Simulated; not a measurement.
Crystal: CdTe.

```
CELL_PARAMETERS angstrom
0.00000 3.20500 3.20500
3.20500 0.00000 3.20500
3.20500 3.20500 0.00000
ATOMIC_POSITIONS crystal
Te 0.75000 0.75000 0.75000
Cd 0.00000 0.00000 0.00000
```

Program: an electronic-structure code. Alike in all runs: task band structure; cell as given; cutoff (eV) 260; smearing fermi-dirac 0.05 eV; basis error allowed 0.001 eV/atom.

Order these runs on this cell by their pressure, lowest first.
A. level LDA; potentials or basis all-electron LAPW, relativistic spinors; spin SOC, no magnetisation; k mesh 5 × 5 × 5
B. level r2SCAN; potentials or basis all-electron LAPW, scalar-relativistic; spin off; k mesh 7 × 7 × 7
C. level RPBE; potentials or basis all-electron LAPW, scalar-relativistic; spin off; k mesh 7 × 7 × 7
D. level PBEsol; potentials or basis all-electron LAPW, scalar-relativistic; spin off; k mesh 7 × 7 × 7

A (0.1 GPa), D (1.7 GPa), B (3.2 GPa), C (6.0 GPa).

Runs at the PBE level aren't shown here.

Timing: 4 timed runs behind this (inputs of 2 atoms) needed 18 to 74 s of wall time each, on one thread of Arm Neoverse V2. The hosts were shared, and the program was a development build.
